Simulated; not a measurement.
## Vibrational response of MnHg at 5 GPa

The calculation used an electronic-structure code, DFT PBEsol, scalar-relativistic, plane waves, PAW. Settings: 420 eV plane-wave cutoff, Γ-centred 14×14×14 mesh, Gaussian smearing of 0.20 eV. Collinear spin, site moments 3.5, 0.0 μB. Phonons by linear response, acoustic sum rule imposed.

The cell, relaxed at 5 GPa:
```yaml
crystal:
  lattice:
    - [3.18864, 0.00000, 0.00000]
    - [0.00000, 3.18864, 0.00000]
    - [0.00000, 0.00000, 3.18879]
  atoms:
    - { symbol: Mn, position: [0.50000, 0.50000, 0.50000] }
    - { symbol: Hg, position: [0.00000, 0.00000, 0.00000] }
```

In a metal, frequencies and elastic constants depend on the k mesh and the smearing, soft modes and shear constants most. Spin–orbit coupling is left out, which matters for heavy elements. Other phases may be more stable at this pressure.

Optical modes at Γ; i marks an imaginary frequency:
```csv
frequency (cm⁻¹),degeneracy
177,3
```

All 3 optical modes at Γ are real: no displacement of atoms at fixed cell lowers the energy to second order. Strains and modes at other wave vectors aren't tested by this run.

Cost: 1 run of about 5.6 core-minutes, on Arm Neoverse V2 (shared hosts).